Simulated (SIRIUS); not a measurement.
# TiPd (Pm-3m) in SIRIUS: convergence with gk cutoff, part 2 of 3

SIRIUS 7.12.0.

**5. With gk cutoff 3.12 1/bohr**

The input, sirius.json:

```json
{
  "control": {
    "processing_unit": "cpu",
    "std_evp_solver_name": "lapack",
    "gen_evp_solver_name": "lapack",
    "verbosity": 2,
    "print_forces": true,
    "ortho_rf": true,
    "use_second_variation": true,
    "rmt_max": 3.0,
    "num_bands_to_print": 24,
    "save_wf": true
  },
  "parameters": {
    "electronic_structure_method": "full_potential_lapwlo",
    "xc_functionals": ["XC_GGA_X_PBE_SOL", "XC_GGA_C_PBE_SOL"],
    "core_relativity": "dirac",
    "valence_relativity": "iora",
    "num_fv_states": 26,
    "smearing": "fermi_dirac",
    "smearing_width": 0.0018374661,
    "pw_cutoff": 20,
    "gk_cutoff": 3.12,
    "lmax_apw": 10,
    "lmax_rho": 8,
    "lmax_pot": 8,
    "num_mag_dims": 0,
    "auto_rmt": 0,
    "ngridk": [8, 8, 8],
    "shiftk": [0, 0, 0],
    "num_dft_iter": 80,
    "energy_tol": 1e-07,
    "density_tol": 1e-05,
    "use_symmetry": true
  },
  "settings": {"tol_ne": 1e-10},
  "iterative_solver": {"type": "exact"},
  "mixer": {"type": "anderson", "beta": 0.5, "max_history": 8},
  "unit_cell": {
    "lattice_vectors": [[6.0093290763, 0.0, 0.0], [0.0, 6.0093290763, 0.0], [0.0, 0.0, 6.0093290763]],
    "atom_types": ["Pd", "Ti"],
    "atom_files": {"Pd": "Pd.json", "Ti": "Ti.json"},
    "atoms": {"Pd": [[0.0, 0.0, 0.0]], "Ti": [[0.5, 0.5, 0.5]]}
  }
}
```

The input, Pd.json:

```json
{
  "name": "palladium",
  "symbol": "Pd",
  "number": 46,
  "mass": 106.42,
  "rmin": 1e-06,
  "rmt": 2.54,
  "nrmt": 800,
  "rinf": 14.72,
  "core": "1s2s2p3s3p3d",
  "valence": [
    {"basis": [{"enu": 0.1, "dme": 0, "n": 0, "auto": 0}, {"enu": 0.1, "dme": 1, "n": 0, "auto": 0}]},
    {"l": 0, "n": 1, "basis": [{"enu": 0.2, "dme": 0, "n": 0, "auto": 0}]},
    {"l": 1, "n": 2, "basis": [{"enu": 0.2, "dme": 0, "n": 0, "auto": 0}]},
    {"l": 2, "n": 3, "basis": [{"enu": 0.2, "dme": 0, "n": 0, "auto": 0}]},
    {"l": 3, "n": 4, "basis": [{"enu": 0.2, "dme": 0, "n": 0, "auto": 0}]}
  ],
  "lo": [
    {"l": 0, "basis": [{"enu": 0.2, "dme": 0, "n": 0, "auto": 0}, {"enu": 0.2, "dme": 1, "n": 0, "auto": 0}]},
    {"l": 0, "basis": [{"enu": -2.77, "dme": 0, "n": 4, "auto": 1}, {"enu": -2.77, "dme": 1, "n": 4, "auto": 1}]},
    {"l": 0, "basis": [{"enu": -2.77, "dme": 1, "n": 4, "auto": 1}, {"enu": 0.2, "dme": 0, "n": 0, "auto": 0}]},
    {"l": 0, "basis": [{"enu": 0.2, "dme": 0, "n": 0, "auto": 0}, {"enu": 2.68, "dme": 0, "n": 0, "auto": 0}]},
    {"l": 1, "basis": [{"enu": 0.2, "dme": 0, "n": 0, "auto": 0}, {"enu": 0.2, "dme": 1, "n": 0, "auto": 0}]},
    {
      "l": 1,
      "basis": [{"enu": -1.5249, "dme": 0, "n": 4, "auto": 1}, {"enu": -1.5249, "dme": 1, "n": 4, "auto": 1}]
    },
    {"l": 1, "basis": [{"enu": -1.5249, "dme": 1, "n": 4, "auto": 1}, {"enu": 0.2, "dme": 0, "n": 0, "auto": 0}]},
    {"l": 1, "basis": [{"enu": 0.2, "dme": 0, "n": 0, "auto": 0}, {"enu": 3.052, "dme": 0, "n": 0, "auto": 0}]},
    {"l": 2, "basis": [{"enu": 0.2, "dme": 0, "n": 0, "auto": 0}, {"enu": 0.2, "dme": 1, "n": 0, "auto": 0}]},
    {"l": 2, "basis": [{"enu": 0.2, "dme": 1, "n": 0, "auto": 0}, {"enu": 0.2, "dme": 2, "n": 0, "auto": 0}]},
    {"l": 2, "basis": [{"enu": 0.2, "dme": 0, "n": 0, "auto": 0}, {"enu": 2.618, "dme": 0, "n": 0, "auto": 0}]},
    {"l": 3, "basis": [{"enu": 0.2, "dme": 0, "n": 0, "auto": 0}, {"enu": 0.2, "dme": 1, "n": 0, "auto": 0}]},
    {"l": 3, "basis": [{"enu": 0.2, "dme": 0, "n": 0, "auto": 0}, {"enu": 2.897, "dme": 0, "n": 0, "auto": 0}]}
  ],
  "free_atom": [... radial grid and density of the free atom, the start of the SCF ...]
}
```

The input, Ti.json:

```json
{
  "name": "titanium",
  "symbol": "Ti",
  "number": 22,
  "mass": 47.867,
  "rmin": 1e-06,
  "rmt": 2.4,
  "nrmt": 800,
  "rinf": 17.51,
  "core": "1s2s2p",
  "valence": [
    {"basis": [{"enu": 0.1, "dme": 0, "n": 0, "auto": 0}, {"enu": 0.1, "dme": 1, "n": 0, "auto": 0}]},
    {"l": 0, "n": 1, "basis": [{"enu": 0.2, "dme": 0, "n": 0, "auto": 0}]},
    {"l": 1, "n": 2, "basis": [{"enu": 0.2, "dme": 0, "n": 0, "auto": 0}]},
    {"l": 2, "n": 3, "basis": [{"enu": 0.2, "dme": 0, "n": 0, "auto": 0}]},
    {"l": 3, "n": 4, "basis": [{"enu": 0.2, "dme": 0, "n": 0, "auto": 0}]}
  ],
  "lo": [
    {"l": 0, "basis": [{"enu": 0.2, "dme": 0, "n": 0, "auto": 0}, {"enu": 0.2, "dme": 1, "n": 0, "auto": 0}]},
    {
      "l": 0,
      "basis": [{"enu": -1.9203, "dme": 0, "n": 3, "auto": 1}, {"enu": -1.9203, "dme": 1, "n": 3, "auto": 1}]
    },
    {"l": 0, "basis": [{"enu": -1.9203, "dme": 1, "n": 3, "auto": 1}, {"enu": 0.2, "dme": 0, "n": 0, "auto": 0}]},
    {"l": 0, "basis": [{"enu": 0.2, "dme": 0, "n": 0, "auto": 0}, {"enu": 2.9778, "dme": 0, "n": 0, "auto": 0}]},
    {"l": 1, "basis": [{"enu": 0.2, "dme": 0, "n": 0, "auto": 0}, {"enu": 0.2, "dme": 1, "n": 0, "auto": 0}]},
    {
      "l": 1,
      "basis": [{"enu": -1.0603, "dme": 0, "n": 3, "auto": 1}, {"enu": -1.0603, "dme": 1, "n": 3, "auto": 1}]
    },
    {"l": 1, "basis": [{"enu": -1.0603, "dme": 1, "n": 3, "auto": 1}, {"enu": 0.2, "dme": 0, "n": 0, "auto": 0}]},
    {"l": 1, "basis": [{"enu": 0.2, "dme": 0, "n": 0, "auto": 0}, {"enu": 3.3944, "dme": 0, "n": 0, "auto": 0}]},
    {"l": 2, "basis": [{"enu": 0.2, "dme": 0, "n": 0, "auto": 0}, {"enu": 0.2, "dme": 1, "n": 0, "auto": 0}]},
    {"l": 2, "basis": [{"enu": 0.2, "dme": 1, "n": 0, "auto": 0}, {"enu": 0.2, "dme": 2, "n": 0, "auto": 0}]},
    {"l": 2, "basis": [{"enu": 0.2, "dme": 0, "n": 0, "auto": 0}, {"enu": 2.9083, "dme": 0, "n": 0, "auto": 0}]},
    {"l": 3, "basis": [{"enu": 0.2, "dme": 0, "n": 0, "auto": 0}, {"enu": 0.2, "dme": 1, "n": 0, "auto": 0}]},
    {"l": 3, "basis": [{"enu": 0.2, "dme": 0, "n": 0, "auto": 0}, {"enu": 3.2208, "dme": 0, "n": 0, "auto": 0}]}
  ],
  "free_atom": [... radial grid and density of the free atom, the start of the SCF ...]
}
```

The input, sirius_start.json:

```json
{
  "control": {
    "processing_unit": "cpu",
    "std_evp_solver_name": "lapack",
    "gen_evp_solver_name": "lapack",
    "verbosity": 1,
    "print_forces": false,
    "ortho_rf": true,
    "use_second_variation": true,
    "rmt_max": 3.0,
    "num_bands_to_print": 24,
    "save_wf": false
  },
  "parameters": {
    "electronic_structure_method": "full_potential_lapwlo",
    "xc_functionals": ["XC_LDA_X", "XC_LDA_C_PW"],
    "core_relativity": "dirac",
    "valence_relativity": "iora",
    "num_fv_states": 26,
    "smearing": "fermi_dirac",
    "smearing_width": 0.0055123983,
    "pw_cutoff": 20,
    "gk_cutoff": 2.49,
    "lmax_apw": 10,
    "lmax_rho": 8,
    "lmax_pot": 8,
    "num_mag_dims": 0,
    "auto_rmt": 0,
    "ngridk": [3, 3, 3],
    "shiftk": [0, 0, 0],
    "num_dft_iter": 30,
    "energy_tol": 0.01,
    "density_tol": 0.05,
    "use_symmetry": true
  },
  "settings": {"tol_ne": 1e-10},
  "iterative_solver": {"type": "exact"},
  "mixer": {"type": "anderson", "beta": 0.5, "max_history": 8},
  "unit_cell": {
    "lattice_vectors": [[6.0093290763, 0.0, 0.0], [0.0, 6.0093290763, 0.0], [0.0, 0.0, 6.0093290763]],
    "atom_types": ["Pd", "Ti"],
    "atom_files": {"Pd": "Pd.json", "Ti": "Ti.json"},
    "atoms": {"Pd": [[0.0, 0.0, 0.0]], "Ti": [[0.5, 0.5, 0.5]]}
  }
}
```

Launch:

```bash
> OMP_NUM_THREADS=1 sirius.scf --input=sirius_start.json --output=start.json
> OMP_NUM_THREADS=1 sirius.scf --input=sirius.json --output=output.json --task=1
```

It took 52 s on 1 thread of Arm Neoverse V2, shared host; peak memory 0.38 GiB.

What came out:

```
Free energy                                       : -160479.6456 eV
Band gap on the k mesh                            : none (metal or under the smearing width)
All electrons inside the program's atomic spheres : Pd 45.07; Ti 20.25 (radii Pd 2.54, Ti 2.4 bohr)
```

**6. With gk cutoff 3.48 1/bohr**

sirius.json, as its differences from that of step 5:

```diff
@@ -22,3 +22,3 @@
     "pw_cutoff": 20,
-    "gk_cutoff": 3.12,
+    "gk_cutoff": 3.48,
     "lmax_apw": 10,
```

The input, Pd.json:

```json
{
  "name": "palladium",
  "symbol": "Pd",
  "number": 46,
  "mass": 106.42,
  "rmin": 1e-06,
  "rmt": 2.54,
  "nrmt": 800,
  "rinf": 14.72,
  "core": "1s2s2p3s3p3d",
  "valence": [
    {"basis": [{"enu": 0.11, "dme": 0, "n": 0, "auto": 0}, {"enu": 0.11, "dme": 1, "n": 0, "auto": 0}]},
    {"l": 0, "n": 1, "basis": [{"enu": 0.21, "dme": 0, "n": 0, "auto": 0}]},
    {"l": 1, "n": 2, "basis": [{"enu": 0.21, "dme": 0, "n": 0, "auto": 0}]},
    {"l": 2, "n": 3, "basis": [{"enu": 0.21, "dme": 0, "n": 0, "auto": 0}]},
    {"l": 3, "n": 4, "basis": [{"enu": 0.21, "dme": 0, "n": 0, "auto": 0}]}
  ],
  "lo": [
    {"l": 0, "basis": [{"enu": 0.21, "dme": 0, "n": 0, "auto": 0}, {"enu": 0.21, "dme": 1, "n": 0, "auto": 0}]},
    {"l": 0, "basis": [{"enu": -2.76, "dme": 0, "n": 4, "auto": 1}, {"enu": -2.76, "dme": 1, "n": 4, "auto": 1}]},
    {"l": 0, "basis": [{"enu": -2.76, "dme": 1, "n": 4, "auto": 1}, {"enu": 0.21, "dme": 0, "n": 0, "auto": 0}]},
    {"l": 0, "basis": [{"enu": 0.21, "dme": 0, "n": 0, "auto": 0}, {"enu": 2.69, "dme": 0, "n": 0, "auto": 0}]},
    {"l": 1, "basis": [{"enu": 0.21, "dme": 0, "n": 0, "auto": 0}, {"enu": 0.21, "dme": 1, "n": 0, "auto": 0}]},
    {
      "l": 1,
      "basis": [{"enu": -1.5149, "dme": 0, "n": 4, "auto": 1}, {"enu": -1.5149, "dme": 1, "n": 4, "auto": 1}]
    },
    {
      "l": 1,
      "basis": [{"enu": -1.5149, "dme": 1, "n": 4, "auto": 1}, {"enu": 0.21, "dme": 0, "n": 0, "auto": 0}]
    },
    {"l": 1, "basis": [{"enu": 0.21, "dme": 0, "n": 0, "auto": 0}, {"enu": 3.062, "dme": 0, "n": 0, "auto": 0}]},
    {"l": 2, "basis": [{"enu": 0.21, "dme": 0, "n": 0, "auto": 0}, {"enu": 0.21, "dme": 1, "n": 0, "auto": 0}]},
    {"l": 2, "basis": [{"enu": 0.21, "dme": 1, "n": 0, "auto": 0}, {"enu": 0.21, "dme": 2, "n": 0, "auto": 0}]},
    {"l": 2, "basis": [{"enu": 0.21, "dme": 0, "n": 0, "auto": 0}, {"enu": 2.628, "dme": 0, "n": 0, "auto": 0}]},
    {"l": 3, "basis": [{"enu": 0.21, "dme": 0, "n": 0, "auto": 0}, {"enu": 0.21, "dme": 1, "n": 0, "auto": 0}]},
    {"l": 3, "basis": [{"enu": 0.21, "dme": 0, "n": 0, "auto": 0}, {"enu": 2.907, "dme": 0, "n": 0, "auto": 0}]}
  ],
  "free_atom": [... radial grid and density of the free atom, the start of the SCF ...]
}
```

The input, Ti.json:

```json
{
  "name": "titanium",
  "symbol": "Ti",
  "number": 22,
  "mass": 47.867,
  "rmin": 1e-06,
  "rmt": 2.4,
  "nrmt": 800,
  "rinf": 17.51,
  "core": "1s2s2p",
  "valence": [
    {"basis": [{"enu": 0.11, "dme": 0, "n": 0, "auto": 0}, {"enu": 0.11, "dme": 1, "n": 0, "auto": 0}]},
    {"l": 0, "n": 1, "basis": [{"enu": 0.21, "dme": 0, "n": 0, "auto": 0}]},
    {"l": 1, "n": 2, "basis": [{"enu": 0.21, "dme": 0, "n": 0, "auto": 0}]},
    {"l": 2, "n": 3, "basis": [{"enu": 0.21, "dme": 0, "n": 0, "auto": 0}]},
    {"l": 3, "n": 4, "basis": [{"enu": 0.21, "dme": 0, "n": 0, "auto": 0}]}
  ],
  "lo": [
    {"l": 0, "basis": [{"enu": 0.21, "dme": 0, "n": 0, "auto": 0}, {"enu": 0.21, "dme": 1, "n": 0, "auto": 0}]},
    {
      "l": 0,
      "basis": [{"enu": -1.9103, "dme": 0, "n": 3, "auto": 1}, {"enu": -1.9103, "dme": 1, "n": 3, "auto": 1}]
    },
    {
      "l": 0,
      "basis": [{"enu": -1.9103, "dme": 1, "n": 3, "auto": 1}, {"enu": 0.21, "dme": 0, "n": 0, "auto": 0}]
    },
    {"l": 0, "basis": [{"enu": 0.21, "dme": 0, "n": 0, "auto": 0}, {"enu": 2.9878, "dme": 0, "n": 0, "auto": 0}]},
    {"l": 1, "basis": [{"enu": 0.21, "dme": 0, "n": 0, "auto": 0}, {"enu": 0.21, "dme": 1, "n": 0, "auto": 0}]},
    {
      "l": 1,
      "basis": [{"enu": -1.0503, "dme": 0, "n": 3, "auto": 1}, {"enu": -1.0503, "dme": 1, "n": 3, "auto": 1}]
    },
    {
      "l": 1,
      "basis": [{"enu": -1.0503, "dme": 1, "n": 3, "auto": 1}, {"enu": 0.21, "dme": 0, "n": 0, "auto": 0}]
    },
    {"l": 1, "basis": [{"enu": 0.21, "dme": 0, "n": 0, "auto": 0}, {"enu": 3.4044, "dme": 0, "n": 0, "auto": 0}]},
    {"l": 2, "basis": [{"enu": 0.21, "dme": 0, "n": 0, "auto": 0}, {"enu": 0.21, "dme": 1, "n": 0, "auto": 0}]},
    {"l": 2, "basis": [{"enu": 0.21, "dme": 1, "n": 0, "auto": 0}, {"enu": 0.21, "dme": 2, "n": 0, "auto": 0}]},
    {"l": 2, "basis": [{"enu": 0.21, "dme": 0, "n": 0, "auto": 0}, {"enu": 2.9183, "dme": 0, "n": 0, "auto": 0}]},
    {"l": 3, "basis": [{"enu": 0.21, "dme": 0, "n": 0, "auto": 0}, {"enu": 0.21, "dme": 1, "n": 0, "auto": 0}]},
    {"l": 3, "basis": [{"enu": 0.21, "dme": 0, "n": 0, "auto": 0}, {"enu": 3.2308, "dme": 0, "n": 0, "auto": 0}]}
  ],
  "free_atom": [... radial grid and density of the free atom, the start of the SCF ...]
}
```

sirius_start.json, as its differences from that of step 5:

```diff
@@ -22,3 +22,3 @@
     "pw_cutoff": 20,
-    "gk_cutoff": 2.49,
+    "gk_cutoff": 2.79,
     "lmax_apw": 10,
```

Potentials or basis: all-electron FP-LAPW, apw+lo standard.

Launch:

```bash
> OMP_NUM_THREADS=1 sirius.scf --input=sirius_start.json --output=start.json
> OMP_NUM_THREADS=1 sirius.scf --input=sirius.json --output=output.json --task=1
```

Run time: 61 s. Hardware: 1 thread of Arm Neoverse V2, shared host; peak memory 0.4 GiB.

What came out:

* Free energy: -160479.7440 eV
* Band gap on the k mesh: none (metal or under the smearing width)
* All electrons inside the program's atomic spheres: Pd 45.07; Ti 20.26 (radii Pd 2.54, Ti 2.4 bohr)

**7. With gk cutoff 3.85 1/bohr**

sirius.json, as its differences from that of step 6:

```diff
@@ -22,4 +22,4 @@
     "pw_cutoff": 20,
-    "gk_cutoff": 3.48,
-    "lmax_apw": 10,
+    "gk_cutoff": 3.85,
+    "lmax_apw": 11,
     "lmax_rho": 8,
```

Pd.json is that of step 6.

Ti.json is that of step 6.

sirius_start.json, as its differences from that of step 6:

```diff
@@ -22,4 +22,4 @@
     "pw_cutoff": 20,
-    "gk_cutoff": 2.79,
-    "lmax_apw": 10,
+    "gk_cutoff": 2.93,
+    "lmax_apw": 11,
     "lmax_rho": 8,
```

Launch:

```bash
> OMP_NUM_THREADS=1 sirius.scf --input=sirius_start.json --output=start.json
> OMP_NUM_THREADS=1 sirius.scf --input=sirius.json --output=output.json --task=1
```

It took 76 s on 1 thread of Arm Neoverse V2, shared host; peak memory 0.45 GiB.

It converged, with:

- Free energy: -160479.7700 eV
- Band gap on the k mesh: none (metal or under the smearing width)
- All electrons inside the program's atomic spheres: Pd 45.08; Ti 20.26 (radii Pd 2.54, Ti 2.4 bohr)

(Part 2 of 3 ends here.)
